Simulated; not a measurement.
Crystal: InTe.

```
CELL_PARAMETERS angstrom
3.88236 0.00000 0.00000
0.00000 3.88236 0.00000
0.00000 0.00000 3.88236
ATOMIC_POSITIONS crystal
Te 0.50000 0.50000 0.50000
In 0.00000 0.00000 0.00000
```

The cell comes from a database or a generator and needn't be the stable form of this composition.

| Quantity | Value |
| --- | --- |
| Program | unnamed code |
| Task | single point |
| Functional | PBE |
| Potentials or basis | all-electron LAPW, scalar-relativistic |
| Cutoff | 157 eV (chosen from the basis error) |
| Basis error allowed | 0.001 eV/atom |
| k mesh | 7 × 7 × 7 |
| Occupations | fermi-dirac, width 0.05 eV |
| Spin | no spin polarisation |

On this cell: pressure 0.1 GPa; band gap on the k mesh none (metal or under the smearing width).

The same run follows on a disturbed copy (atoms moved at random, drawn with an rms of 0.05 Å):

```xyz
2
Lattice="3.8824 0.0000 0.0000 0.0000 3.8824 0.0000 0.0000 0.0000 3.8824" Properties=species:S:1:pos:R:3 pbc="T T T"
Te    1.9512    1.9577    1.9337
In    0.0053    0.0385    0.0294
```

Problem. What changes?

Solution. The energy (extrapolated to zero smearing) moves by -0.0 meV/atom; pressure 0.1 GPa; band gap on the k mesh none (metal or under the smearing width).

Of two timed runs behind this (PBE single point; inputs of 2 atoms), the shorter took 6.1 s of wall time and the longer 76 s, on one thread of Arm Neoverse V1. Launch command: `dft run input.yaml --threads 1 --pin off --max-ram 3072MiB --backend cpu --events-out ev --progress --plain --runs-dir out`. The hosts were shared with other jobs. The program was a development build.
